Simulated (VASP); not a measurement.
Write the native input for VASP 6.6.1 that does the following.

| Item | Value |
| --- | --- |
| Task | single point |
| Functional | PBEsol |
| Potentials or basis | VASP PAW PBE potentials, release 64 (Cs_sv, O) |
| Cutoff | 520 eV |
| k mesh | 6 × 6 × 6 |
| Occupations | gaussian, width 0.1 eV |
| Spin | no spin polarisation |
| Dipole correction | no |
| Further INCAR settings | ALGO = Normal; EDIFF = 1e-06; NBANDS = 23 |

The structure of CsO lies in POSCAR:

```
CsO
1.0
   -2.1610000000      3.2150000000      3.7585000000
    2.1610000000     -3.2150000000      3.7585000000
    2.1610000000      3.2150000000     -3.7585000000
Cs O
2 2
Direct
    0.2500000000      0.2500000000      0.0000000000
    0.7500000000      0.7500000000      0.0000000000
    0.6200000000      0.0000000000      0.6200000000
    0.3800000000      0.0000000000      0.3800000000
```

These files were run (other wordings do the same):

INCAR

```
PREC = Accurate
ENCUT = 520
EDIFF = 1E-6
ISMEAR = 0
SIGMA = 0.1
LREAL = False
LASPH = True
NELM = 100
ALGO = Normal
ISIF = 2
LWAVE = False
LCHARG = True
GGA = PS
LELF = True
LVHAR = True
NBANDS = 23
```

KPOINTS

```
regular mesh
0
Gamma
  6 6 6
```

Potentials or basis: VASP PAW PBE potentials, release 64 (Cs_sv, O).

Launch:

```bash
$ cat potpaw_PBE.64/Cs_sv/POTCAR potpaw_PBE.64/O/POTCAR > POTCAR
$ mpirun -np 1 vasp_std > vasp.out
```

It gave:

- Pressure: -1.6 GPa
- Largest force: 0.874 eV/Å
- Band gap on the k mesh: 1.79 eV, indirect (least direct gap 1.91 eV)

Caveat: the PAW data sets were made with another functional, which shifts forces and pressure a little; spin-orbit coupling is left out, which moves the levels of the heavy elements.

Run time: 3 min on 1 thread of AMD EPYC 7R43 64-Core Processor (Zen 3), on a shared host, peak memory 0.24 GiB.
